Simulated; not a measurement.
**BaAl₂O₄ — ¹⁷O NMR of the central transition**

Cell: a computed structure from the Materials Project (it need not be an observed phase), atoms as given.

Space group C2 (No. 5); a = 9.1102, b = 5.2887, c = 8.9705 Å, β = 90.65°.

| site | Wyckoff | site symmetry | x | y | z |
| --- | --- | --- | --- | --- | --- |
| Ba | 4c | 1 | 0.5004 | 0.4992 | 0.2498 |
| Al3 | 4c | 1 | 0.6677 | 0.9934 | 0.4457 |
| Al5 | 4c | 1 | 0.3325 | 0.9912 | 0.9457 |
| O7 | 4c | 1 | 0.6721 | 0.9687 | 0.2504 |
| O9 | 4c | 1 | 0.3211 | 0.3195 | 0.5127 |
| O10 | 2b | 2 | 0.5000 | 0.8553 | 0.5000 |
| O12 | 4c | 1 | 0.1777 | 0.1755 | 0.9910 |
| O13 | 2a | 2 | 0.5000 | 0.1370 | 0.0000 |

One atom of each set is listed; the run and its k-mesh use a cell of 14 atoms with edges of 5.27, 5.27, 8.97 Å.

The numbers come from a DFT calculation (r2SCAN, plane waves and PAW, scalar-relativistic, 500 eV cutoff, Γ-centred 5×5×3 k-points, Fermi–Dirac smearing 0.02 eV).

¹⁷O has I = 5/2 and Q = -25.58 mb (Pyykkö 2018); at 18.8 T its Larmor frequency is ν₀ = 108.6 MHz. Only the quadrupole interaction is simulated: positions count from each site's isotropic chemical shift, and J coupling is left out, as are shift anisotropy and dipolar coupling, which fast spinning averages.

(1) Simulate the second-order pattern (fast magic-angle spinning, Gaussian broadening 0.01 kHz) of site O9 (2 Al at 1.77 Å, angle 128°; also 2 Ba at 2.83–3.04 Å).

Results:

(1) The calculation gives C_Q = -1.87 MHz and η = 0.24, so ν_Q = 0.281 MHz and the centre of gravity lies at -1.82 ppm (-0.198 kHz).

(offset (kHz), height): (-0.5093, 0), (-0.4878, 4), (-0.4663, 8), (-0.4448, 8), (-0.4233, 8), (-0.4018, 9), (-0.3803, 9), (-0.3588, 10), (-0.3373, 32), (-0.3158, 49), (-0.2943, 73), (-0.2728, 89), (-0.2513, 65), (-0.2298, 59), (-0.2083, 57), (-0.1868, 57), (-0.1653, 60), (-0.1438, 67), (-0.1223, 84), (-0.1008, 100), (-0.0793, 70), (-0.0578, 59), (-0.0363, 19), (-0.0148, 0)

At O9 V_zz runs parallel to the line that joins its two neighbours (within 10°).

Hardware: 1 thread of Arm Neoverse V1 (aarch64; 8 cores open to the job, memory cap 2.5 GiB, no GPU), a shared host with a load of 0.3 a core. Wall time 86 s, CPU time 86 s, peak memory 0.95 GiB.
